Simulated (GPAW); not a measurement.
# TePb (Pm-3m) in GPAW: a series of runs, part 2 of 2

GPAW 26.7.0. Earlier steps stand in the parts before.

**3. Relaxation of cell and atoms, PBEsol**

Input file run.py:

```python
from ase.filters import FrechetCellFilter
from ase.io import read, write
from ase.optimize import FIRE
from gpaw import GPAW, PW, setup_paths

setup_paths.insert(0, '.')

atoms = read('POSCAR')

calc = GPAW(mode=PW(600),
            xc='PBEsol',
            kpts={'size': (7, 7, 7), 'gamma': True},
            occupations={'name': 'fermi-dirac', 'width': 0.05},
            nbands=19,
            convergence={'density': 1e-05, 'forces': 0.0001},
            maxiter=150,
            txt='gpaw.txt')
atoms.calc = calc
opt = FIRE(FrechetCellFilter(atoms), trajectory='relax.traj', logfile='-')
done = opt.run(fmax=0.02, steps=60)
calc.write('gs.gpw')
write('result.traj', atoms)
print('Converged:', done)
print('Cell:', atoms.cell.cellpar().round(4))
print('Volume:', round(atoms.get_volume(), 4))
print(atoms.get_scaled_positions().round(5))
```

Input file POSCAR:

```
TePb
1.0
    4.0022870000      0.0000000000      0.0000000000
    0.0000000000      4.0022870000      0.0000000000
    0.0000000000      0.0000000000      4.0022870000
Pb Te
1 1
Direct
    0.0000000000      0.0000000000      0.0000000000
    0.5000000000      0.5000000000      0.5000000000
```

Potentials or basis: PAW data sets generated in the run's folder for this functional, pw.

On the command line:

```sh
$ gpaw-setup -f PBEsol Pb Te
$ OMP_NUM_THREADS=1 python run.py
```

Run time: 1.9 min. Hardware: 1 thread of Arm Neoverse N1, shared host; peak memory 0.21 GiB.

The run converged. Its results:

- Free energy: -8.1600 eV
- Relaxed volume: 29.77 Å³/atom
- Relaxed cell: a = 3.905 Å, b = 3.905 Å, c = 3.905 Å, α = 90.00°, β = 90.00°, γ = 90.00°
- Space group after relaxing (to 0.05 Å): Pm-3m (No. 221)
- Energy gained by relaxing: 21.7 meV/atom
- Ionic steps: 5
- Pressure after relaxing: 0.0 GPa
- Band gap on the k mesh: none (metal or under the smearing width)

The path:
| step | energy change (eV) | largest force (eV/Å) | pressure (GPa) | volume (Å³) |
| --- | --- | --- | --- | --- |
| 1 | 0.0000 | 0.0000 | -2.94 | 64.11 |
| 2 | -0.0096 | 0.0000 | -2.64 | 63.55 |
| 3 | -0.0246 | 0.0000 | -2.03 | 62.50 |
| 4 | -0.0381 | 0.0000 | -1.14 | 61.10 |
| 5 | -0.0434 | 0.0000 | -0.02 | 59.54 |

Final structure:
```yaml
crystal:
  lattice:
    - [3.90486, 0.00000, 0.00000]
    - [0.00000, 3.90486, 0.00000]
    - [0.00000, 0.00000, 3.90486]
  atoms:
    - { symbol: Pb, position: [0.00000, 0.00000, 0.00000] }
    - { symbol: Te, position: [0.50000, 0.50000, 0.50000] }
```

Levels at points of the mesh, in eV from the Fermi level:
```csv
k point,band 7,band 8,band 9,band 10,band 11,band 12,band 13,band 14
"(0.00, 0.00, 0.00)",-6.42,-1.69,-1.69,-1.69,3.95,3.95,5.78,5.78
```

Caveat: the real-space grid changes only in steps as the cell moves.

**4. Relaxation of cell and atoms, RPBE, target pressure 20 GPa, at which the enthalpy is minimised**

Input file run.py:

```python
from ase import Atoms
from ase.filters import FrechetCellFilter
from ase.io import write
from ase.optimize import BFGS
from ase.units import GPa
from gpaw import GPAW, PW

atoms = Atoms(['Pb', 'Te'],
              cell=[[4.002287, 0.0, 0.0],
                    [0.0, 4.002287, 0.0],
                    [0.0, 0.0, 4.002287]],
              scaled_positions=[[0.0, 0.0, 0.0],
                                [0.5, 0.5, 0.5]],
              pbc=True)

calc = GPAW(mode=PW(600),
            xc='RPBE',
            kpts={'size': (7, 7, 7), 'gamma': True},
            occupations={'name': 'fermi-dirac', 'width': 0.05},
            nbands=19,
            convergence={'density': 1e-05, 'forces': 0.0001},
            maxiter=150,
            txt='gpaw.txt')
atoms.calc = calc
opt = BFGS(FrechetCellFilter(atoms, scalar_pressure=20 * GPa), trajectory='relax.traj', logfile='-')
done = opt.run(fmax=0.02, steps=100)
calc.write('gs.gpw')
write('result.traj', atoms)
print('Converged:', done)
print('Cell:', atoms.cell.cellpar().round(4))
print('Volume:', round(atoms.get_volume(), 4))
print(atoms.get_scaled_positions().round(5))
```

Potentials or basis: the program's PAW data sets (release 1.2.1) made for this functional, pw.

On the command line:

```sh
$ OMP_NUM_THREADS=1 python run.py
```

gpaw.txt:

```text
__  _  _
 | _ |_)|_||  |
 |__||  | ||/\| - 26.7.0

Input parameters:
  mode=PW(ecut=600.0),
  convergence={'density': 1e-05, 'forces': 0.0001},
  kpts=MonkhorstPack(size=(7, 7, 7), gamma=True),
  maxiter=150,
  nbands=19,
  occupations=Occupations(name='fermi-dirac', width=0.05),
  xc=XC(name='RPBE')

Diagonalizing LCAO Hamiltonian
Converting LCAO to pw mode
   .---------.
  /|         |
 * |         |
 | |         |
 | |   Te    |
 | .---------.
 |/         /
 Pb--------*

Atoms  # Å, Bohr magnetons
|   | symbol |        x |        y |        z |    initial magnetic moments |
|---|--------|----------|----------|----------|-----------------------------|
| 0 |     Pb | 0.000000 | 0.000000 | 0.000000 | ( 0.0000,  0.0000,  0.0000) |
[... 1103 lines left out ...]

Atoms  # Å, Bohr magnetons
|   | symbol |        x |         y |         z |    initial magnetic moments |
|---|--------|----------|-----------|-----------|-----------------------------|
| 0 |     Pb | 0.000000 | -0.000000 | -0.000000 | ( 0.0000,  0.0000,  0.0000) |
| 1 |     Te | 1.825859 |  1.825859 |  1.825859 | ( 0.0000,  0.0000,  0.0000) |

Unit cell  # Å
| periodic |         x |         y |         z |  lengths |    angles |
|----------|-----------|-----------|-----------|----------|-----------|
|      yes |  3.651719 |  0.000000 | -0.000000 | 3.651719 | 90.000000 |
|      yes | -0.000000 |  3.651719 | -0.000000 | 3.651719 | 90.000000 |
|      yes |  0.000000 | -0.000000 |  3.651719 | 3.651719 | 90.000000 |

Number of symmetries: 48
Symmetry operations  # r_c * U_cc + t_c -> r_c
|    | kind |            matrix            |
|----|------|------------------------------|
|  0 |  E   |  1, 0, 0,  0, 1, 0,  0, 0, 1 |
|  1 |  σ   |  1, 0, 0,  0, 1, 0,  0, 0,-1 |
|  2 |  σ   |  1, 0, 0,  0, 0, 1,  0, 1, 0 |
|  3 |  C4  |  1, 0, 0,  0, 0, 1,  0,-1, 0 |
|  4 |  C4  |  1, 0, 0,  0, 0,-1,  0, 1, 0 |
|  5 |  σ   |  1, 0, 0,  0, 0,-1,  0,-1, 0 |
|  6 |  σ   |  1, 0, 0,  0,-1, 0,  0, 0, 1 |
|  7 |  C2  |  1, 0, 0,  0,-1, 0,  0, 0,-1 |
|  8 |  σ   |  0, 1, 0,  1, 0, 0,  0, 0, 1 |
[... 230 lines left out ...]
Stress tensor  # eV/Ang^3
|         x |         y |         z |
|-----------|-----------|-----------|
| -0.124653 |  0.000000 |  0.000000 |
|  0.000000 | -0.124653 | -0.000000 |
|  0.000000 | -0.000000 | -0.124653 |

Forces  # eV/Ang
|       x |        y |        z |
|---------|----------|----------|
| 0.00000 | -0.00000 | -0.00000 |  # Pb   0
| 0.00000 |  0.00000 |  0.00000 |  # Te   1

# Writing to gs.gpw (mode='')
```

It took 1.7 min on 1 thread of Arm Neoverse N1, shared host; peak memory 0.21 GiB.

What came out:

| Quantity | Value |
| --- | --- |
| Free energy | -5.7880 eV |
| Relaxed volume | 24.35 Å³/atom |
| Relaxed cell | a = 3.652 Å, b = 3.652 Å, c = 3.652 Å, α = 90.00°, β = 90.00°, γ = 90.00° |
| Space group after relaxing (to 0.05 Å) | Pm-3m (No. 221) |
| Energy change on relaxing (the enthalpy is what falls) | +414.3 meV/atom |
| Ionic steps | 5 |
| Pressure after relaxing | 20.0 GPa |
| Band gap on the k mesh | none (metal or under the smearing width) |

Step by step:
| step | energy change (eV) | largest force (eV/Å) | pressure (GPa) | volume (Å³) |
| --- | --- | --- | --- | --- |
| 1 | 0.0000 | 0.0000 | 1.28 | 64.11 |
| 2 | 0.0972 | 0.0000 | 5.11 | 59.17 |
| 3 | 1.0049 | 0.0000 | 23.44 | 47.39 |
| 4 | 0.7841 | 0.0000 | 19.08 | 49.06 |
| 5 | 0.8287 | 0.0000 | 19.97 | 48.70 |

Final structure:
```yaml
crystal:
  lattice:
    - [3.65172, 0.00000, 0.00000]
    - [0.00000, 3.65172, 0.00000]
    - [0.00000, 0.00000, 3.65172]
  atoms:
    - { symbol: Pb, position: [0.00000, 0.00000, 0.00000] }
    - { symbol: Te, position: [0.50000, 0.50000, 0.50000] }
```

Caveat: the real-space grid changes only in steps as the cell moves; the volume moved by over 15 % at a fixed basis, so the end points are rough.

**5. Summary**

| level | potentials or basis | cell | optimizer | fmax | max steps | target pressure | gap on the mesh (eV) | pressure (GPa) | relaxed volume (Å³/atom) |
| --- | --- | --- | --- | --- | --- | --- | --- | --- | --- |
| LDA | the program's PAW data sets (release 1.2.1) made for this functional, pw | relaxed | BFGS | 0.01 eV/Å | 100 | - | none | 0.0 | 28.88 |
| PBEsol | PAW data sets generated in the run's folder for this functional, pw | relaxed | FIRE | 0.02 eV/Å | 60 | - | none | 0.0 | 29.77 |
| RPBE | the program's PAW data sets (release 1.2.1) made for this functional, pw | relaxed to 20 GPa | BFGS | 0.02 eV/Å | 100 | 20 GPa | none | 20.0 | - |

Alike in all rows: task relaxation of cell and atoms; no spin polarisation; k mesh 7 × 7 × 7; cutoff (eV) 600; smearing fermi-dirac 0.05 eV.

Caveats: the real-space grid changes only in steps as the cell moves; the volume moved by over 15 % at a fixed basis, so the end points are rough (some runs).

Total energies depend on the potentials used, so only differences within one code and one set of settings carry meaning.
